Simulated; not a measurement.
Crystal: AlPt.

```
Pt Al
1.0
     3.09155    0.00000    0.00000
     0.00000    3.09155    0.00000
     0.00000    0.00000    3.09155
Pt Al
1 1
Direct
  0.50000 0.50000 0.50000
  0.00000 0.00000 0.00000
```

Measurements of this composition are mostly on another form, of space group No. 198.

- Program: an electronic-structure code
- Task: single point
- Functional: PBE
- Potentials or basis: all-electron LAPW, scalar-relativistic
- Cutoff: 229 eV (chosen from the basis error)
- Basis error allowed: 0.001 eV/atom
- k mesh: 9 × 9 × 9
- Occupations: fermi-dirac, width 0.05 eV
- Spin: no spin polarisation

On this cell: pressure -0.2 GPa; largest force zero by symmetry; band gap on the k mesh none (metal or under the smearing width).

The same run follows on a disturbed copy (atoms moved at random, drawn with an rms of 0.05 Å):

```
Pt Al
1.0
     3.09155    0.00000    0.00000
     0.00000    3.09155    0.00000
     0.00000    0.00000    3.09155
Pt Al
1 1
Direct
  0.50628 0.51970 0.49067
  0.99902 0.99472 0.00385
```

Q: What changes?

A: The energy (extrapolated to zero smearing) moves by +7.7 meV/atom; pressure 0.3 GPa; largest force 0.346 eV/Å; band gap on the k mesh none (metal or under the smearing width).

Forces in eV/Å, atoms in the order of the input:
```
Pt  -0.088 -0.295  0.159
Al   0.088  0.295 -0.159
```

Stress tensor (GPa, compression positive):
```
 0.37  0.22 -0.12
 0.22  0.13 -0.40
-0.12 -0.40  0.32
```

Of two timed runs behind this (PBE single point; inputs of 2 atoms), the shorter needed 16 s of wall time and the longer 4.2 min, on one thread of Arm Neoverse N1. Launch command: `dft run input.yaml --threads 1 --pin off --max-ram 3072MiB --backend cpu --events-out ev --progress --plain --runs-dir out`. The hosts were shared with other jobs. The program was a development build.
